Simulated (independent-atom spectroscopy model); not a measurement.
Line intensities are computed for a thin foil, without absorption or detector efficiency. Only a fixed set of main lines is modelled (Kα, Kβ; from Sc Lℓ, Lη, Lα, Lβ1-4,6,15, Lγ1-3; from Gd Mα and Mβ, which are rough), and Siegbahn partners within 80 eV are merged at their weighted mean. Lines under 0.5 % are left out. Conditions: 200 keV beam, spectrum up to 20 keV.

Task: Which composition gives this spectrum?

```csv
energy (keV),relative intensity
0.525,100.0
1.204,3.5
1.245,1.3
1.379,78.9
1.419,33.8
1.490,4.6
2.767,1.5
3.133,39.9
3.317,15.4
3.389,3.9
3.528,4.0
3.718,1.6
3.951,0.72
11.208,59.7
12.494,9.0
```

In this model the signal per atom, relative to the largest, is 0.502 for the peak at 0.525, 0.989 for the peak at 1.379, 1.00 for the peak at 3.133.

A. CdSeO₃
B. CdSeO₄
C. Cd₂Se₂O₃
D. CdSe₂O₅

Result: D. Assignments: 0.525 O Kα1,2, 1.204 Se Lℓ, 1.245 Se Lη, 1.379 Se Lα1,2, 1.419 Se Lβ1, 1.490 Se Lβ3,4, 2.767 Cd Lℓ, 3.133 Cd Lα1,2, 3.317 Cd Lβ1, 3.389 Cd Lβ3,4, 3.528 Cd Lβ2,15, 3.718 Cd Lγ1, 3.951 Cd Lγ2,3, 11.208 Se Kα1,2, 12.494 Se Kβ1,3. Intensity over signal per atom gives O 100.0/0.502 ≈ 200, Se 78.9/0.989 ≈ 80, Cd 39.9/1.00 ≈ 40, in the ratio 5 : 2 : 1.
